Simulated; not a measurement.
## NbRh under changes of volume

One of the cells (15.383 Å³/atom); the others are scaled copies at fixed shape and fractional positions:

```
CELL_PARAMETERS angstrom
2.84200 0.00000 0.00000
0.00000 2.84200 0.00000
0.00000 0.00000 3.80900
ATOMIC_POSITIONS crystal
Rh 0.50000 0.50000 0.50000
Nb 0.00000 0.00000 0.00000
```

```yaml
Program: an electronic-structure code
Functional: r2SCAN
Potentials_or_basis: built-in PAW
Cutoff: "500 eV (not typed: the program's choice for these potentials)"
k_mesh: 9 × 9 × 7
Occupations: fermi-dirac, width 0.05 eV
Spin: no spin polarisation
```

```tsv
volume (Å³/atom)	energy over the lowest point (meV/atom)	pressure (GPa)
14.460	71.28	21.4
14.767	36.68	14.8
15.075	14.04	8.9
15.383	2.18	3.6
15.690	0.00	-1.1
15.998	6.52	-5.4
16.306	?	?
```

Q: What does the run at 16.306 Å³/atom give?

A: Energy over the lowest point 20.87 meV/atom; pressure -9.3 GPa.

Worked out: A Birch-Murnaghan fit of order 3 (a polynomial in V^(-2/3)) to the other rows has its minimum at 15.61 Å³/atom with B0 = V·E''(V) = 236 GPa and B' = 4.5 at fixed shape and positions, which overstates the stiffness. It gives 20.83 meV/atom at 16.306 Å³/atom, against the run's 20.87, and -dE/dV = -9.3 GPa, against -9.3.

Energies are extrapolated to zero smearing.

Caveats: the PAW data sets come from PBE, with cores solved anew for the run's functional, which leaves a small shift of forces and pressure.

Time and hardware: 7 timed runs behind this (r2SCAN single point; inputs of 2 atoms) took 2 to 2.9 s of wall time each (median 2.2 s), on 2 threads of Intel Xeon Platinum 8375C (Ice Lake). Launch command: `dft run input.yaml --threads 2 --pin off --max-ram 5632MiB --backend cpu --events-out ev --progress --plain --runs-dir out`. The hosts were shared with other jobs. The program was a development build.
